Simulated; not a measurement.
## Equilibrium volume of GaNi by functional

```
CELL_PARAMETERS angstrom
2.87758 0.00000 0.00000
0.00000 2.87758 0.00000
0.00000 0.00000 2.87758
ATOMIC_POSITIONS crystal
Ga 0.00000 0.00000 0.00000
Ni 0.50000 0.50000 0.50000
```

Structure from Materials Project entry mp-1941 (possibly hypothetical), not relaxed further.

Spin polarisation is left out, and whether a magnetic state lies lower isn't shown here.

All-electron LAPW, scalar-relativistic.

Numerical set-up: a Γ-centred 14×14×14 k mesh, Fermi–Dirac smearing of 0.05 eV, basis error target 0.25 meV/atom, no spin polarisation.

With PBE, a Birch–Murnaghan fit over five volumes gives V0 = 12.43 Å³/atom, B0 = 152.9 GPa and B0′ = 4.83. At the listed cell (11.91 Å³/atom) the functionals give these pressures:

```tsv
functional	P (GPa)
PBE	7.15
LDA	-6.70
PBEsol	-0.74
r²SCAN	-0.02
```

Task: Taking the stiffness at this cell, B = B0 + B0′P = 187.5 GPa, to hold for all functionals, estimate each one's zero-pressure volume for this shape.

Result: Murnaghan's form from the cell, V0 = V (1 − B0′P/B)^(−1/B0′), gives LDA 11.53, PBEsol 11.87, r²SCAN 11.91 Å³/atom, against 12.43 for PBE; in length, LDA -2.5 %, PBEsol -1.5 %, r²SCAN -1.4 % from PBE. Each functional's own stiffness differs, by 20 to 30 % at times, and the shifts of volume are uncertain by as much.

Task: A second PBEsol run at V/V(cell) = 1.04 gives -6.89 GPa. Use both PBEsol points to improve its estimate.

Result: The mean modulus over that step is −ΔP/Δln V = 157 GPa. A Murnaghan curve with the same B0′ through both points has B0 = 176 GPa and V0 = 11.86 Å³/atom, which confirms the first estimate of 11.87.

Timing: 9 timed runs behind this (inputs of 2 atoms) took 16 to 47 s of wall time each (median 37 s), on one thread of Arm Neoverse V1 (where recorded). Launch command of the longest: `dft run input.yaml --threads 1 --pin off --max-ram 2048MiB --backend cpu --events-out ev --progress --plain --runs-dir out`. Some hosts were shared with other jobs. The program was a development build.
